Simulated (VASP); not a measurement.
Input of a VASP 6.6.1 run:

Contents of INCAR:

```
  PREC = Accurate
  ENCUT = 520
  EDIFF = 1E-6
  ISMEAR = 1
  SIGMA = 0.1
  LREAL = False
  LASPH = True
  NELM = 60
  ALGO = Fast
  ISIF = 2
  LWAVE = False
  LCHARG = False
  GGA = PE
  NBANDS = 14
```

The input KPOINTS:

```
Automatic mesh
0
Gamma
  5 5 5
```

File POSCAR:

```
HfB
1.0
    0.0000000000      2.3100000000      2.3100000000
    2.3100000000      0.0000000000      2.3100000000
    2.3100000000      2.3100000000      0.0000000000
Hf B
1 1
Direct
    0.5000000000      0.5000000000      0.5000000000
    0.0000000000      0.0000000000      0.0000000000
```

Potentials or basis: VASP PAW PBE potentials, release 64 (Hf_pv, B).

The run is started by

```sh
$ cat potpaw_PBE.64/Hf_pv/POTCAR potpaw_PBE.64/B/POTCAR > POTCAR
$ mpirun -np 1 vasp_std > vasp.out
```

Q: Predict the band gap on the k mesh.

A: None (metal or under the smearing width).

Q: Estimate the pressure.

A: 31.6 GPa.

Caveat: the k mesh is coarse (spacing up to 0.47 Å⁻¹), so the values aren't converged; the pressure on the cell as given is tens of GPa. The run has no spin-orbit coupling, so splittings on Hf are missing.

The PBE single point behind this (2 atoms in its input) took 3.8 s of wall time on one MPI rank of Intel Xeon Platinum 8488C (Sapphire Rapids). The host was shared with other jobs.
